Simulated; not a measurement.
# AlP: from the start to rest

The start is AlP, a database entry, slightly rescaled. Where does it settle when we relax cell and atoms, and what is it like there?

The COD entry's cell or inner coordinates are ideal or old and differ from later refinements, so a difference from it is no clean test against experiment.

Program: an electronic-structure code. Level of theory: DFT, PBE, no spin polarisation, plane waves, PAW. These are calculated values, not measurements.

### 1 The system as given

It takes space group F-43m (No. 216, cubic). The conventional cell has a = 5.459 Å, b = 5.459 Å, c = 5.459 Å, α = 90.00°, β = 90.00°, γ = 90.00°. Al (site symmetry -43m) is surrounded by 4 P at 2.36 Å. P (site symmetry -43m) has 4 Al at 2.36 Å as nearest neighbours.

The coordinates stand in the input below.

It starts from an earlier solution of the starting cell (checkpoint.read).

### 2 The walk to rest

input.yaml

```yaml
crystal:
  lattice:
    - [0.0, 2.729576, 2.729576]
    - [2.729576, 0.0, 2.729576]
    - [2.729576, 2.729576, 0.0]
  atoms:
    - { symbol: Al, position: [0.0, 0.0, 0.0] }
    - { symbol: P, position: [0.25, 0.25, 0.25] }
  symmetry: { tolerance: 0.0003 }
kpoints:
  mp_grid: { grid: [8, 8, 8], shift: [0, 0, 0] }
magnetization:
  spin_polarized: false
scf:
  occupations: { method: fermi_dirac }
  lower_state_search: "off"
hamiltonian:
  pseudopotentials: { kind: paw }
  xc: pbe
basis:
  ecutwfc: 420
  fft_grid_basis: typed
relax:
  max_steps: 60
  cell: { p_target: 0.0 }
output:
  forces: true
  stress: true
  eigenvalues: true
  bader: true
  populations: true
  elf: true
  write_potential: true
  volumetric_format: npy
  dos:
    e_range: [-12, 8]
    de: 0.05
    projected: { site_lists: { Al: [Al], P: [P] } }
  write_density: true
checkpoint:
  read: saved_state
```

On the command line:

```console
dft run input.yaml --threads 2 --pin off --max-ram 2560MiB --backend cpu --events-out ev --progress --plain --runs-dir out
```

Q: Predict the outcome of this session. Wanted: moves; energy gained; largest move; cell; volume; pressure at the end; gap; least direct gap; Bader charges.

**Answer**, as computed:

| quantity | value |
| --- | --- |
| moves | 2 |
| energy gained | 3.8 meV/atom |
| largest move | 0.00 Å |
| space group (0.01 Å), before / after | F-43m / F-43m |
| cell | a = 3.894 Å, b = 3.894 Å, c = 3.894 Å, α = 60.00°, β = 60.00°, γ = 60.00° |
| volume | 20.88 Å³/atom (+2.7 %) |
| pressure at the end | 0.03 GPa |
| formation energy (elements from separate runs) | -0.63 eV/atom |
| gap (mesh) | 1.63 eV, indirect |
| least direct gap | 3.09 eV |
| Bader charges | Al +2.09, P -2.09 e |

In words: The volume grew by 2.7 %, and the atoms end where they began within the cell; the energy fell by 3.8 meV per atom. The run held to 24 symmetry operations, so a lower structure without them is not ruled out. It is gapped: 1.63 eV, with the least direct gap at 3.09 eV; within 0.7 eV of the edges the states project mainly on P p (83 %) and Al p (14 %) below and Al p (54 %) and P s (19 %) above. A semilocal functional usually gives too small a gap. Set against separate runs on the elements (Al fcc, P black phosphorus), it forms at -0.63 eV per atom, which says nothing yet of rival compounds. Al loses most charge (+2.09 e on average) and P gains most (-2.09 e).

A measured lattice constant a of AlP is 5.4635 Å (298 K; a printed reference work, textbook); the calculated 5.507 Å misses it by +0.8 %. The calculation has no thermal expansion or zero-point motion, which count for tenths of a per cent.

**Sources of the measured values.**

A printed reference work, textbook reports, for a bulk crystal of AlP at 298 K: lattice constant a 5.4635 ± 0.0004 Å.

The run behind this (2 atoms in its input) took 12 s on 2 threads of Arm Neoverse V1, with a peak memory of 0.3 GiB. The host was shared with other jobs. The program was a development build.
